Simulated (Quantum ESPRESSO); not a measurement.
# GeSe (Pnma) in Quantum ESPRESSO: convergence with wavefunction cutoff

Aim: find how far wavefunction cutoff must go before the results for GeSe settle, at PBE. This setting moves, with any that are tied to it; all else stays.

All numbers are computed with Quantum ESPRESSO 7.5; they aren't measurements. Logs are shortened: lines on timing, memory, paths and dates and some standing lists are left out, and cuts for length are marked.

### Step 1. The crystal as given

It takes space group Pnma (No. 62, orthorhombic). The conventional cell has a = 10.790 Å, b = 3.820 Å, c = 4.380 Å, α = 90.00°, β = 90.00°, γ = 90.00°. Around Se (site symmetry m) lie 3 Ge at 2.54 to 2.58 Å. Ge (site symmetry m) is surrounded by 3 Se at 2.54 to 2.58 Å.

### Step 2. With wavefunction cutoff 14 Ry

The input, pw.in:

```
&CONTROL
  calculation = 'scf'
  prefix = 'pwscf'
  outdir = './tmp'
  pseudo_dir = './pseudo'
  tprnfor = .true.
  tstress = .true.
  disk_io = 'nowf'
/
&SYSTEM
  ibrav = 0
  nat = 8
  ntyp = 2
  ecutwfc = 14
  ecutrho = 216
  nbnd = 52
  occupations = 'smearing'
  smearing = 'mv'
  degauss = 0.00367493
/
&ELECTRONS
  conv_thr = 1.6d-09
  electron_maxstep = 120
  mixing_beta = 0.5
/
ATOMIC_SPECIES
Se    78.9710 Se.GGA_PBE-JTH.UPF
Ge    72.6300 Ge.GGA_PBE-JTH.UPF
CELL_PARAMETERS angstrom
  10.7900000000    0.0000000000    0.0000000000
   0.0000000000    3.8200000000    0.0000000000
   0.0000000000    0.0000000000    4.3800000000
ATOMIC_POSITIONS crystal
Se     0.1480000000    0.2500000000    0.5030000000
Se     0.6480000000    0.2500000000    0.9970000000
Se     0.3520000000    0.7500000000    0.0030000000
Se     0.8520000000    0.7500000000    0.4970000000
Ge     0.8790000000    0.2500000000    0.1060000000
Ge     0.3790000000    0.2500000000    0.3940000000
Ge     0.6210000000    0.7500000000    0.6060000000
Ge     0.1210000000    0.7500000000    0.8940000000
K_POINTS automatic
2 5 4 0 0 0
```

Potentials or basis: JTH 2.0 PBE.

Run with:

```console
> OMP_NUM_THREADS=1 pw.x -in pw.in > pw.out
```

It took 35 s on 1 thread of Arm Neoverse V2, shared host; peak memory 0.27 GiB.

Results:

```
Free energy            : -27025.0992 eV
Largest force          : 9.046 eV/Å
Band gap on the k mesh : 0.64 eV, direct
```

### Step 3. With wavefunction cutoff 18 Ry

Changes to pw.in since step 2:

```diff
@@ -13,3 +13,3 @@
   ntyp = 2
-  ecutwfc = 14
+  ecutwfc = 18
   ecutrho = 216
```

Potentials or basis: JTH 2.0 PBE.

Run with:

```console
> OMP_NUM_THREADS=1 pw.x -in pw.in > pw.out
```

Wall time 42 s (1 thread of Arm Neoverse V2, shared host); peak memory 0.28 GiB.

What came out:

```yaml
Free_energy: -27414.6943 eV
Largest_force: 1.136 eV/Å
Band_gap_on_the_k_mesh: 0.72 eV, direct
```

### Step 4. With wavefunction cutoff 22 Ry

Changes to pw.in since step 3:

```diff
@@ -13,3 +13,3 @@
   ntyp = 2
-  ecutwfc = 18
+  ecutwfc = 22
   ecutrho = 216
```

Run with:

```console
> OMP_NUM_THREADS=1 pw.x -in pw.in > pw.out
```

Run time: 49 s. Hardware: 1 thread of Arm Neoverse V2, shared host; peak memory 0.29 GiB.

What came out:

| Item | Value |
| --- | --- |
| Free energy | -27468.9097 eV |
| Largest force | 0.290 eV/Å |
| Band gap on the k mesh | 0.73 eV, direct |

### Step 5. With wavefunction cutoff 25 Ry

Changes to pw.in since step 4:

```diff
@@ -13,3 +13,3 @@
   ntyp = 2
-  ecutwfc = 22
+  ecutwfc = 25
   ecutrho = 216
```

Run with:

```console
> OMP_NUM_THREADS=1 pw.x -in pw.in > pw.out
```

It took 59 s on 1 thread of Arm Neoverse V2, shared host; peak memory 0.3 GiB.

Results:

```
Free energy            : -27475.9630 eV
Largest force          : 0.276 eV/Å
Band gap on the k mesh : 0.73 eV, direct
```

### Step 6. With wavefunction cutoff 29 Ry

Changes to pw.in since step 5:

```diff
@@ -13,4 +13,4 @@
   ntyp = 2
-  ecutwfc = 25
-  ecutrho = 216
+  ecutwfc = 29
+  ecutrho = 232
   nbnd = 52
```

Potentials or basis: JTH 2.0 PBE.

Run with:

```console
> OMP_NUM_THREADS=1 pw.x -in pw.in > pw.out
```

Run time: 73 s. Hardware: 1 thread of Arm Neoverse V2, shared host; peak memory 0.34 GiB.

It converged, with:

* Free energy: -27477.6115 eV
* Largest force: 0.267 eV/Å
* Band gap on the k mesh: 0.73 eV, direct

### Step 7. With wavefunction cutoff 32 Ry

Changes to pw.in since step 6:

```diff
@@ -13,4 +13,4 @@
   ntyp = 2
-  ecutwfc = 29
-  ecutrho = 232
+  ecutwfc = 32
+  ecutrho = 256
   nbnd = 52
```

Run with:

```console
> OMP_NUM_THREADS=1 pw.x -in pw.in > pw.out
```

It took 80 s on 1 thread of Arm Neoverse V2, shared host; peak memory 0.38 GiB.

Results (log left out):

```
Free energy            : -27477.7194 eV
Largest force          : 0.266 eV/Å
Band gap on the k mesh : 0.73 eV, direct
```

### Step 8. With wavefunction cutoff 36 Ry

Changes to pw.in since step 7:

```diff
@@ -13,4 +13,4 @@
   ntyp = 2
-  ecutwfc = 32
-  ecutrho = 256
+  ecutwfc = 36
+  ecutrho = 288
   nbnd = 52
```

Run with:

```console
> OMP_NUM_THREADS=1 pw.x -in pw.in > pw.out
```

Wall time 88 s (1 thread of Arm Neoverse V2, shared host); peak memory 0.45 GiB.

Results (log left out):

- Free energy: -27477.7410 eV
- Largest force: 0.262 eV/Å
- Band gap on the k mesh: 0.73 eV, direct

### Step 9. With wavefunction cutoff 43 Ry

Changes to pw.in since step 8:

```diff
@@ -13,4 +13,4 @@
   ntyp = 2
-  ecutwfc = 36
-  ecutrho = 288
+  ecutwfc = 43
+  ecutrho = 344
   nbnd = 52
```

Potentials or basis: JTH 2.0 PBE.

Run with:

```console
> OMP_NUM_THREADS=1 pw.x -in pw.in > pw.out
```

Wall time 2.1 min (1 thread of Arm Neoverse V2, shared host); peak memory 0.6 GiB.

Results (log left out):

```yaml
Free_energy: -27477.8538 eV
Largest_force: 0.261 eV/Å
Band_gap_on_the_k_mesh: 0.73 eV, direct
```

### Step 10. With wavefunction cutoff 54 Ry

Changes to pw.in since step 9:

```diff
@@ -13,4 +13,4 @@
   ntyp = 2
-  ecutwfc = 43
-  ecutrho = 344
+  ecutwfc = 54
+  ecutrho = 432
   nbnd = 52
```

Potentials or basis: JTH 2.0 PBE.

Run with:

```console
> OMP_NUM_THREADS=1 pw.x -in pw.in > pw.out
```

pw.out:

```text
This program is part of the open-source Quantum ESPRESSO suite
     for quantum simulation of materials; please cite
         "P. Giannozzi et al., J. Phys.:Condens. Matter 21 395502 (2009);
         "P. Giannozzi et al., J. Phys.:Condens. Matter 29 465901 (2017);
         "P. Giannozzi et al., J. Chem. Phys. 152 154105 (2020);
     in publications or presentations arising from this work. More details at

     file Se.GGA_PBE-JTH.UPF: wavefunction(s)  0S 4P 0P renormalized
     file Ge.GGA_PBE-JTH.UPF: wavefunction(s)  4S 0S 4P 0P 3D 0D renormalized
     Message from routine setup:
     using ibrav=0 with symmetry is DISCOURAGED, use correct ibrav instead

     G-vector sticks info
     --------------------
     sticks:   dense  smooth     PW     G-vecs:    dense   smooth      PW
     Sum        5053    2523    729               184731    65309   10065

     Using Slab Decomposition

     bravais-lattice index     =            0
     lattice parameter (alat)  =      20.3901  a.u.
     unit-cell volume          =    1218.3036 (a.u.)^3
     number of atoms/cell      =            8
     number of atomic types    =            2
     number of electrons       =        80.00
     number of Kohn-Sham states=           52
     kinetic-energy cutoff     =      54.0000  Ry
     charge density cutoff     =     432.0000  Ry
     scf convergence threshold =      1.6E-09
     mixing beta               =       0.5000
     number of iterations used =            8  plain     mixing
     Exchange-correlation= SLA PW PBX PBC
                           (   1   4   3   4   0   0   0)

     celldm(1)=  20.390145  celldm(2)=   0.000000  celldm(3)=   0.000000
     celldm(4)=   0.000000  celldm(5)=   0.000000  celldm(6)=   0.000000

     crystal axes: (cart. coord. in units of alat)
[... 92 lines left out ...]

     Threshold (ethr) on eigenvalues was too large:
     Diagonalizing with lowered threshold

     Davidson diagonalization with overlap
     ethr =  1.53E-04,  avg # of iterations =  6.9

     negative rho (up, down):  1.560E-03 0.000E+00
[... 76 lines left out ...]
     iteration # 10     ecut=    54.00 Ry     beta= 0.50
     Davidson diagonalization with overlap
     ethr =  2.11E-12,  avg # of iterations =  4.2

     negative rho (up, down):  1.838E-03 0.000E+00

     End of self-consistent calculation

          k = 0.0000 0.0000 0.0000 (  8193 PWs)   bands (ev):

   -15.9657 -15.9627 -15.9617 -15.9607 -15.9600 -15.9598 -15.9588 -15.9582
   -15.9349 -15.9345 -15.9291 -15.9287 -15.9287 -15.9261 -15.9123 -15.9096
   -15.9092 -15.9085 -15.9062 -15.9052  -6.0322  -5.6477  -4.5598  -3.9388
     0.3906   1.0951   2.6377   3.2219   3.2330   4.6986   4.8912   5.0592
     5.1999   5.6641   6.5650   6.7407   7.2811   7.5086   7.7895   8.5187
     9.2497  11.2663  11.3557  11.3865  11.6734  12.0870  12.1032  12.8993
    13.5420  14.0276  14.3641  14.7124
[... 163 lines left out ...]
   -15.9674 -15.9674 -15.9664 -15.9664 -15.9546 -15.9546 -15.9538 -15.9538
   -15.9323 -15.9323 -15.9315 -15.9315 -15.9231 -15.9231 -15.9194 -15.9194
   -15.9046 -15.9046 -15.9035 -15.9035  -4.3641  -4.3641  -4.2302  -4.2302
     0.4387   0.4387   0.8358   0.8358   3.5712   3.5712   3.6424   3.6424
     4.8230   4.8230   4.9759   4.9759   6.9798   6.9798   7.1456   7.1456
    11.1537  11.1537  11.5067  11.5067  13.2015  13.2015  13.3644  13.3644
    15.1844  15.1845  15.3029  15.3029

     the Fermi energy is     8.8558 ev

!    total energy              =   -2019.58902744 Ry
     total all-electron energy =     -2019.589027 Ry
     estimated scf accuracy    <          4.7E-10 Ry
     smearing contrib. (-TS)   =       0.00000000 Ry
     internal energy E=F+TS    =   -2019.58902744 Ry

     The total energy is F=E-TS. E is the sum of the following terms:
     one-electron contribution =    -577.69931738 Ry
     hartree contribution      =     189.91068853 Ry
     xc contribution           =    -116.82051254 Ry
     ewald contribution        =    -461.39969583 Ry
     one-center paw contrib.   =   -1053.58019022 Ry

     convergence has been achieved in  10 iterations

     negative rho (up, down):  1.838E-03 0.000E+00

     Forces acting on atoms (cartesian axes, Ry/au):

     atom    1 type  1   force =    -0.00991807    0.00000000   -0.00196620
     atom    2 type  1   force =    -0.00991807    0.00000000    0.00196620
     atom    3 type  1   force =     0.00991807    0.00000000   -0.00196620
     atom    4 type  1   force =     0.00991807    0.00000000    0.00196620
     atom    5 type  2   force =     0.00717418    0.00000000   -0.00204977
     atom    6 type  2   force =     0.00717418    0.00000000    0.00204977
     atom    7 type  2   force =    -0.00717418    0.00000000   -0.00204977
     atom    8 type  2   force =    -0.00717418    0.00000000    0.00204977

     Total force =     0.025132     Total SCF correction =     0.000106

     Computing stress (Cartesian axis) and pressure

     negative rho (up, down):  1.838E-03 0.000E+00
          total   stress  (Ry/bohr**3)                   (kbar)     P=       34.54
   0.00029027   0.00000000   0.00000000           42.70        0.00        0.00
   0.00000000   0.00024502   0.00000000            0.00       36.04        0.00
   0.00000000   0.00000000   0.00016905            0.00        0.00       24.87

=------------------------------------------------------------------------------=
   JOB DONE.
=------------------------------------------------------------------------------=
```

It took 3.1 min on 1 thread of Arm Neoverse V2, shared host; peak memory 0.78 GiB.

What came out:

- Free energy: -27477.9085 eV
- Pressure: 3.5 GPa
- Largest force: 0.260 eV/Å
- Band gap on the k mesh: 0.73 eV, direct

### Step 11. The series at a glance

```csv
wavefunction cutoff,"energy less the tightest run, at zero smearing (meV/atom)",largest force (eV/Å),gap on the mesh (eV),SCF cycles,CPU time (s),peak memory (GiB)
14 Ry,56601.16,9.046,0.637,10,35,0.27
18 Ry,7901.78,1.136,0.721,10,42,0.28
22 Ry,1124.86,0.290,0.729,9,49,0.29
25 Ry,243.20,0.276,0.730,9,59,0.3
29 Ry,37.13,0.267,0.730,9,72,0.34
32 Ry,23.64,0.266,0.730,9,80,0.38
36 Ry,20.94,0.262,0.731,9,88,0.45
43 Ry,6.84,0.261,0.731,10,120,0.6
54 Ry,0.00,0.260,0.731,10,190,0.78
```

Against the tightest run, the largest force stays within 0.005 eV/Å from 36 Ry on; the gap on the mesh stays within 0.01 eV from 22 Ry on. Not settled before the last step: the energy (to 1 meV/atom). The tightest run that finished is the yardstick and may itself not be fully converged.

Caveats: this smearing can shift energies of a crystal with a gap; an odd mesh through Γ misses points on the zone boundary, where band edges often lie.
